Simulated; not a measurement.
Runs of the program on InP. It takes space group F-43m (No. 216, cubic). Conventional cell: a = 5.861 Å, b = 5.861 Å, c = 5.861 Å, α = 90.00°, β = 90.00°, γ = 90.00°. In (site symmetry -43m) is surrounded by 4 P at 2.54 Å. P (site symmetry -43m) has 4 In at 2.54 Å as nearest neighbours.

```tsv
task	level	potentials or basis	spin	cell	k mesh	cutoff (eV)	smearing	other keys	mesh quality	gap on the mesh (eV)	pressure (GPa)
relaxation of cell and atoms	PBE	built-in PAW polarizable	off	relaxed from: atoms moved at random, drawn with an rms of 0.02 Å	6 × 6 × 6	420	methfessel-paxton 0.005 eV	scf.occupations.method = methfessel_paxton; …	not flagged	0.44	0.0
density of states	revPBE	built-in PAW	SOC, no magnetisation	as given	8 × 8 × 8	420	gaussian 0.05 eV	-	not flagged	(b)	4.6
single point	HISS+D4	built-in PAW	SOC, no magnetisation	as given	4 × 4 × 4	420	fermi-dirac 0.15 eV	-	coarse	1.88	-1.9
electron localisation function	exchange-only PBE	built-in PAW earlier set	off	as given	8 × 8 × 8	620	fixed	-	not flagged	(a)	12.3
```

Question: Fill in the values left out.

Answer: (a) 0.68; (b) 0.79.

Caveats: some runs use coarse meshes; the PAW data sets come from PBE, with cores solved anew for the run's functional, which leaves a small shift of forces and pressure (some runs); spin-orbit coupling is left out, which moves the levels of the heavy elements (some runs); the plane-wave basis is chosen anew once the cell has moved, so the energies of steps on either side of that aren't comparable (some runs); the dispersion damping was fitted for another functional or another form of the correction (some runs); the thresholds are loose for stress (some runs).

A k mesh can miss the band edges, and rows without SOC leave out spin-orbit coupling on In.

The runs don't all hold the same shells in valence.

Cost: 4 timed runs behind this (inputs of 2 atoms) took 7 s to 2.1 min of wall time each, on one thread of Arm Neoverse V1. Of these: PBE cell relaxation, 30 s; HISS+D4 single point with spin-orbit coupling, 2.1 min. Launch command: `dft run input.yaml --threads 1 --pin off --max-ram 2560MiB --backend cpu --events-out ev --progress --plain --runs-dir out`. The times give a sense of scale, and aren't a controlled comparison. The hosts were shared, so the times are rough. The program was a development build.
